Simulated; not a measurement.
Crystal: YN.

```xyz
2
Lattice="0.0000 2.4385 2.4385 2.4385 0.0000 2.4385 2.4385 2.4385 0.0000" Properties=species:S:1:pos:R:3 pbc="T T T"
Y     0.0000    0.0000    0.0000
N     2.4385    2.4385    2.4385
```

- Program: an electronic-structure code
- Task: relaxation of cell and atoms
- Functional: PBEsol
- Dispersion: D3(BJ)
- Potentials or basis: built-in PAW
- Cutoff: 420 eV (not typed: the program's choice for these potentials)
- k mesh: 9 × 9 × 9
- Occupations: fermi-dirac, width 0.05 eV
- Spin: no spin polarisation

At the start: volume 14.50 Å³/atom.

**Question.** Where does the relaxation end?

**Answer.** It ends after 6 steps and the volume is 14.00 Å³/atom (-3.4 %); space group Fm-3m (No. 225, to 0.05 Å).

Step by step:
```tsv
step	energy change (eV)	largest force (eV/Å)	volume (Å³)
1	0.0000	0.0000	29.00
2	-0.0202	0.0000	28.08
3	-0.0203	0.0000	28.02
4	-0.0188	0.0000	28.02
5	-0.0188	0.0000	28.00
6	-0.0187	0.0000	28.00
```

Final structure:
```cif
data_structure
_symmetry_space_group_name_H-M 'P 1'
_symmetry_Int_Tables_number 1
_cell_length_a 3.4086
_cell_length_b 3.4086
_cell_length_c 3.4086
_cell_angle_alpha 60.000
_cell_angle_beta 60.000
_cell_angle_gamma 60.000
_cell_volume 28.00
loop_
_atom_site_label
_atom_site_type_symbol
_atom_site_fract_x
_atom_site_fract_y
_atom_site_fract_z
_atom_site_occupancy
Y1 Y 0.00000 0.00000 0.00000 1
N1 N 0.50000 0.50000 0.50000 1
```

Caveat: the plane-wave basis is chosen anew once the cell has moved, so the energies of steps on either side of that aren't comparable; the pressure holds a Pulay correction of +0.3 GPa for the finite cutoff; the PAW data sets come from PBE, with cores solved anew for the run's functional, which leaves a small shift of forces and pressure.

The PBEsol+D3(BJ) cell relaxation behind this (2 atoms in its input) took 3 s of wall time on 2 threads of Arm Neoverse V2, with a peak memory of 0.28 GiB. Launch command: `dft run input.yaml --threads 2 --pin off --max-ram 5632MiB --backend cpu --events-out ev --progress --plain --runs-dir out`. The host was shared, so the time is rough. The program was a development build.
